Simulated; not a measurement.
A 5-atom cell of RbPbCl3 (Pm-3m) from a materials database, relaxed with r2SCAN+rVV10, was run under altered settings. All numbers are computed, without spin polarisation but where a row says otherwise.

```xyz
5
Lattice="5.6175 0.0000 0.0000 0.0000 5.6175 0.0000 0.0000 0.0000 5.6175" Properties=species:S:1:pos:R:3 pbc="T T T"
Rb    2.8088    2.8088    2.8088
Pb    0.0000    0.0000    0.0000
Cl    2.8088    0.0000    0.0000
Cl    0.0000    2.8088    0.0000
Cl    0.0000    0.0000    2.8088
```

The base run's other keys:
```yaml
kpoints:
  mp_grid: { grid: [2, 2, 2] }
hamiltonian:
  xc: hse06
scf:
  occupations: { method: fixed }
  n_extra_bands: 5
```

It takes 12 iterations with 3431 plane waves at 420 eV and 4 k points, and leaves a mean stress of +2.08 GPa. The gap over this mesh is 2.753 eV. It ran on 4 threads of Arm Neoverse N1, on a shared host.

Outcomes, with energy and stress as changes against the base:
```csv
setting,outcome,ΔF (meV/atom),Δ mean stress (GPa),gap on the mesh (eV),iterations,wall time
"PBE hybrid, exx coeff 0.05, omega 0.5 1/Å",converged,–,+0.4,2.001,11,13 s
"PBE hybrid, exx coeff 1.5, omega 0.1 1/Å",refused,–,–,–,–,0.04 s
scf.occupations: methfessel_paxton 0.05,converged,0.0,0.0,2.753,12,14 s
```
A dash marks a value that wasn't obtained or can't be compared. Stress is positive in compression. The base took 14 s. The base's mesh is coarse for a hybrid, so its own values aren't converged.

- PBE hybrid, exx coeff 0.05, omega 0.5 1/Å. That is 5 % exact exchange, screened with ω = 0.5 1/Å, against HSE06's 25 % screened at 0.208 1/Å. The mean stress moves by +0.4 GPa and the gap on the mesh by -0.752 eV (to 2.001). Totals of different functionals aren't comparable.
- PBE hybrid, exx coeff 1.5, omega 0.1 1/Å. The program doesn't start. Error: invalid value for `hamiltonian.xc.exx.coeff`: must be finite and in (0, 1]; got 1.5

Within 1 meV an atom, 0.1 GPa and 0.005 eV of the base stay: scf.occupations: methfessel_paxton 0.05.

Spin-orbit coupling is left out; in compounds of Pb, Bi, Tl or Hg it can lower a gap by up to about 1 eV, split its edges or invert the bands.

The stress of a hybrid is loosely converged in these runs.

The meshes of the hybrids are coarse, so their gaps aren't converged to the digits shown.
